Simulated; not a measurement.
Crystal: Bi2Pd (Urvantsevite).

```
Bi Pd
1.0
    -1.68100    1.68100    6.49150
     1.68100   -1.68100    6.49150
     1.68100    1.68100   -6.49150
Bi Pd
2 1
Cartesian
  0.0000 0.0000 8.2702
  0.0000 0.0000 4.7128
  0.0000 0.0000 0.0000
```

```yaml
Program: an electronic-structure code
Task: single point
Functional: PBEsol
Potentials_or_basis: built-in PAW
Cutoff: "420 eV (not typed: the program's choice for these potentials)"
k_mesh: 11 × 11 × 11
Occupations: fermi-dirac, width 0.05 eV
Spin: no spin polarisation
```

On this cell: pressure -1.3 GPa; largest force 0.115 eV/Å; band gap on the k mesh none (metal or under the smearing width).

The same run follows on a disturbed copy (atoms moved at random, drawn with an rms of 0.05 Å):

```
Bi Pd
1.0
    -1.68100    1.68100    6.49150
     1.68100   -1.68100    6.49150
     1.68100    1.68100   -6.49150
Bi Pd
2 1
Direct
  0.62307 0.63917 0.98934
  0.37089 0.35376 0.00182
  0.00832 0.98770 0.99771
```

Task: What does the disturbed cell give?

Result: The energy (extrapolated to zero smearing) moves by +2.1 meV/atom; pressure -1.4 GPa; largest force 0.166 eV/Å; band gap on the k mesh none (metal or under the smearing width).

Forces on the atoms (eV/Å):
```
Bi  -0.051  0.081 -0.135
Bi  -0.007 -0.010  0.162
Pd   0.058 -0.071 -0.027
```

Stress tensor (GPa, compression positive):
```
-1.20 -0.07 -0.14
-0.07 -1.23  0.29
-0.14  0.29 -1.67
```

Caveats: spin-orbit coupling is left out, which moves the levels of the heavy elements; the PAW data sets come from PBE, with cores solved anew for the run's functional, which leaves a small shift of forces and pressure.

Run times: of two timed runs behind this (PBEsol single point; inputs of 3 atoms), the shorter took 5.2 s of wall time and the longer 47 s, on 2 threads of Arm Neoverse V2. Launch command: `dft run input.yaml --threads 2 --pin off --max-ram 5632MiB --backend cpu --events-out ev --progress --plain --runs-dir out`. The hosts were shared, and the program was a development build.
